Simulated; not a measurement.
## TiPd: do energies and stresses tell the same story?

Method: DFT PBEsol, scalar-relativistic, plane waves, PAW.

Settings: cutoff 420 eV, Γ-centred mesh 14×14×14 on the computed 2-atom cell, Gaussian smearing of 0.10 eV; no spin polarisation.

Relaxed cell: Pm-3m, a = 3.132 Å, b = 3.132 Å, c = 3.132 Å, α = 90.00°, β = 90.00°, γ = 90.00°, 2 atoms in the primitive cell. Whether it is the stable form of this composition wasn't checked.

Energies at zero smearing and pressures from the stress tensor, at volumes with shape and atoms relaxed:
| V (Å³/atom) | E − E(first) (meV/atom) | P (GPa) |
| --- | --- | --- |
| 14.438 | 0.00 | 12.09 |
| 14.899 | -24.88 | 5.56 |
| 15.360 | -32.45 | 0.01 |
| 15.821 | -25.37 | -4.69 |
| 16.282 | -5.86 | -8.67 |

Task: Check P = −dE/dV between neighbouring volumes, and get the bulk modulus from the pressures alone.

Result: With 1 eV/Å³ = 160.2 GPa:
```csv
middle V (Å³/atom),−ΔE/ΔV (GPa),mean P (GPa)
14.669,8.649,8.824
15.130,2.635,2.785
15.590,-2.463,-2.336
16.051,-6.784,-6.677
```

The two differ by 0.17 GPa at most. The mean of two end pressures misses the average over a step by about ΔV² P″/12, up to 0.09 GPa here; with that taken off 0.09 GPa remains. The stress is the derivative of the free energy, not of the energy at zero smearing, and with free energies 0.00 GPa remains. Around V = 15.360 Å³/atom, the two neighbours give B = −V ΔP/ΔV = 15.360 × 10.24 / 0.922 = 170.7 GPa, against B0 = 169.7 GPa from the Birch–Murnaghan fit of the energies.

Wall-clock times with 2 atoms in the input, where recorded: PBEsol single point (8 runs), 2.1 to 16 s each; PBEsol cell relaxation, 19 s. They ran on one thread of Intel Xeon 6975P-C (Granite Rapids) or Intel Xeon at 2.5 GHz (Skylake/Cascade Lake). Each time covers all that its run computed. The hosts were shared with other jobs. The program was a development build.
